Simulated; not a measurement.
## MgCl2: computed DOS

```cif
data_structure
_symmetry_space_group_name_H-M 'P-3m1'
_symmetry_Int_Tables_number 164
_cell_length_a 3.6410
_cell_length_b 3.6410
_cell_length_c 5.9270
_cell_angle_alpha 90.000
_cell_angle_beta 90.000
_cell_angle_gamma 120.000
_cell_volume 68.05
loop_
_atom_site_label
_atom_site_type_symbol
_atom_site_symmetry_multiplicity
_atom_site_Wyckoff_symbol
_atom_site_fract_x
_atom_site_fract_y
_atom_site_fract_z
_atom_site_occupancy
Mg1 Mg 1 a 0.00000 0.00000 0.00000 1
Cl1 Cl 2 d 0.33333 0.66667 0.23000 1
```

The runs use the primitive cell with vectors (3.641, 0.000, 0.000), (-1.821, 3.153, 0.000), (0.000, 0.000, 5.927) Å, to which the k mesh refers.

The cell is COD entry 8103685, as deposited and not checked against the literature; nothing was relaxed.

All numbers below come from DFT, PBE, all-electron LAPW, scalar-relativistic.

The runs use a Γ-centred 8×8×4 k mesh, Fermi–Dirac smearing of 0.03 eV, basis error target 0.5 meV/atom, no spin polarisation.

States per eV and cell, averaged over 0.4 eV, from -3.4 to 6.0 eV, with energies (bin centres) from the valence-band top; empty bins are left out. The partial columns, the largest 3 alone, are projections on Löwdin-orthogonalised atomic shells (those that the program's projection atoms carry: the occupied ones and, for some elements, an empty d or f shell; other empty shells have no column), summed over atoms of an element. Weights on diffuse s and p shells depend on that basis and aren't pure angular character.

| E (eV) | total | Cl 3p | Mg 3s | Cl 3s |
| --- | --- | --- | --- | --- |
| -3.3 | 1.46 | 1.17 | 0.25 | 0.02 |
| -2.9 | 3.82 | 3.21 | 0.44 | 0.12 |
| -2.5 | 3.14 | 2.96 | 0.06 | 0.04 |
| -2.1 | 1.57 | 1.51 | 0.02 | 0.01 |
| -1.7 | 2.80 | 2.71 | 0.02 | 0.01 |
| -1.3 | 4.65 | 4.54 | 0.02 | 0.01 |
| -0.9 | 4.77 | 4.69 | 0.01 | 0.01 |
| -0.5 | 6.91 | 6.85 | 0.00 | 0.01 |
| -0.1 | 0.89 | 0.88 | 0.00 | 0.00 |
| 5.9 | 0.04 | 0.00 | 0.03 | 0.01 |

(1) Which of the resolved shells contributes most in the top eV of the valence band?

Answers

(1) Cl 3p, with 99 % of all states there; Cl 3s follows with 0 %.

The run behind this (3 atoms in its input) needed 11 s of wall time on one thread (processor not recorded). The program was a development build.
